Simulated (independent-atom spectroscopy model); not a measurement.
**Microprobe k-ratios of KSc₂F₇**

Material: KSc₂F₇, density 3.102 g/cm³ (from a DFT-relaxed cell). k-ratios are calculated against notional pure-element standards by Monte Carlo with 8000 tracks; absorption is included, secondary fluorescence is not, and H to Be give no line. Absorption of lines under 1 keV comes from tables that are poor there, so their k-ratios are uncertain by tens of per cent; lines near an edge of the matrix are ill-defined too.

Beam 20 keV at normal incidence, take-off angle 52.5°.

| line | mass share (%) | k-ratio | k / mass fraction | escaping fraction | mean depth (nm) |
| --- | --- | --- | --- | --- | --- |
| K Kα | 14.9 | 0.143 | 0.96 | 0.93 | 940 |
| Sc Kα | 34.3 | 0.309 | 0.90 | 0.92 | 900 |
| F Kα | 50.8 | 0.138 | 0.27 | 0.17 | 1100 |

Run: 0.59 s of CPU time on 1 thread of Intel(R) Xeon(R) Processor @ 2.60GHz (shared host), peak memory 0.87 GiB. The time includes the standards where they had not yet been cached.
